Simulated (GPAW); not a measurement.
SiNi3:

```
Ni Si
1.0
     3.54200    0.00000    0.00000
     0.00000    3.54200    0.00000
     0.00000    0.00000    3.54200
Ni Si
3 1
Direct
  0.50000 0.50000 0.00000
  0.50000 0.00000 0.50000
  0.00000 0.50000 0.50000
  0.00000 0.00000 0.00000
```

| Item | Value |
| --- | --- |
| Program | GPAW 26.7.0 |
| Task | relaxation of cell and atoms |
| Functional | PBEsol |
| Dispersion | D3(BJ)+ATM |
| Potentials or basis | PAW data sets generated in the run's folder for this functional |
| Cutoff | 600 eV |
| Basis | pw |
| k mesh | 6 × 6 × 6 |
| Occupations | fermi-dirac, width 0.05 eV |
| Spin | collinear spin, ferromagnetic start |
| Starting moments | [1.0, 1.0, 1.0, 0.0] μB |

At the start: pressure -16.7 GPa; volume 11.11 Å³/atom.

Q: Where does the relaxation end?

A: Over 4 steps the energy falls by 46.7 meV/atom and the volume is 10.28 Å³/atom (-7.4 %); space group Pm-3m (No. 221, to 0.05 Å); moment 0.00 μB per cell.

The path:
| step | energy change (eV) | largest force (eV/Å) | pressure (GPa) | volume (Å³) |
| --- | --- | --- | --- | --- |
| 1 | 0.0000 | 0.0000 | -16.66 | 44.44 |
| 2 | -0.0532 | 0.0000 | -14.44 | 43.89 |
| 3 | -0.1844 | 0.0000 | 2.14 | 40.77 |
| 4 | -0.1867 | 0.0000 | -0.20 | 41.14 |

Final structure:
```
Ni Si
1.0
     3.45205    0.00000    0.00000
     0.00000    3.45205    0.00000
     0.00000    0.00000    3.45205
Ni Si
3 1
Direct
  0.50000 0.50000 0.00000
  0.50000 0.00000 0.50000
  0.00000 0.50000 0.50000
  0.00000 0.00000 0.00000
```

Caveat: each step starts from the last one's moments, so a moment once lost doesn't come back; the stock nickel data set gives pressures a few GPa off other programs; the real-space grid changes only in steps as the cell moves; pairwise dispersion overbinds metals, which lowers pressure and volume.

Run time: the GPAW run behind this (4 atoms in its input) took 3.3 min (wall time) on one thread of Arm Neoverse V1. The host was shared, so the time is rough.
